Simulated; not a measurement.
Simulated. Plane-wave DFT: natural occupations of the f shells on orthogonalised atomic orbitals at the end of the run, rising, by spin; atoms or cell relaxed as the task says.

```
cell
1.0
     0.0000    0.0000   -7.2694
     0.0000   -7.8437    0.0000
    -6.7928    3.9218    0.0000
Lu Gd Pd Sb
3 3 6 6
Direct
  0.5019 0.6696 0.3384
  0.4985 0.3311 0.6695
  0.5006 0.0088 0.0105
  0.0021 0.6643 0.3306
  0.0019 0.3281 0.6606
  0.0011 0.0006 0.0017
  0.1786 0.3411 0.0039
  0.1802 0.0021 0.3367
  0.1791 0.6673 0.6679
  0.6787 0.3349 0.3336
  0.6739 0.9937 0.6658
  0.6801 0.6664 0.9998
  0.2765 0.3330 0.3375
  0.2772 0.0004 0.6663
  0.2781 0.6692 0.0048
  0.7766 0.3355 0.0010
  0.7800 0.9972 0.3284
  0.7780 0.6694 0.6711
```

Starting moments (μB): Gd number 1 7, Gd number 2 7, Gd number 3 7; others 0.

cell charge: 0 e
spin: collinear
scf start: atoms
lower state search: off
functional: PBEsol
wave cutoff: 420 eV
k mesh: 4, 3, 3
k shift: 0, 0, 0 mesh steps
gaussian smearing: 0.05 eV
task: relax cell and atoms

Problem. How are the f shells occupied at the end?

Solution. 

```tsv
shell atom	shell element	shell spin	shell occupation 1 (e)	shell occupation 2 (e)	shell occupation 3 (e)	shell occupation 4 (e)	shell occupation 5 (e)	shell occupation 6 (e)	shell occupation 7 (e)
4	Gd	up	1	1	1	1	1	1	1
4	Gd	down	0.01	0.01	0.01	0.01	0.03	0.04	0.04
5	Gd	up	1	1	1	1	1	1	1
5	Gd	down	0.01	0.01	0.01	0.01	0.03	0.04	0.04
6	Gd	up	1	1	1	1	1	1	1
6	Gd	down	0.01	0.01	0.01	0.01	0.03	0.04	0.04
```

Caveats: Gd without a U keeps its half-filled shell, but its 4f levels lie too near the Fermi level; occupations loosely converged; open f or d shells may hold a state above the lowest.

Cost: the PBEsol cell relaxation behind this (18 atoms in its input) needed 12 min (wall time) on 8 threads of Arm Neoverse V2, with a peak memory of 4.5 GiB. The command was `dft run input.yaml --threads 8 --pin off --max-ram 14336MiB --backend cpu --events-out ev --progress --plain --runs-dir out`. The host was shared with other jobs. The program was a development build.
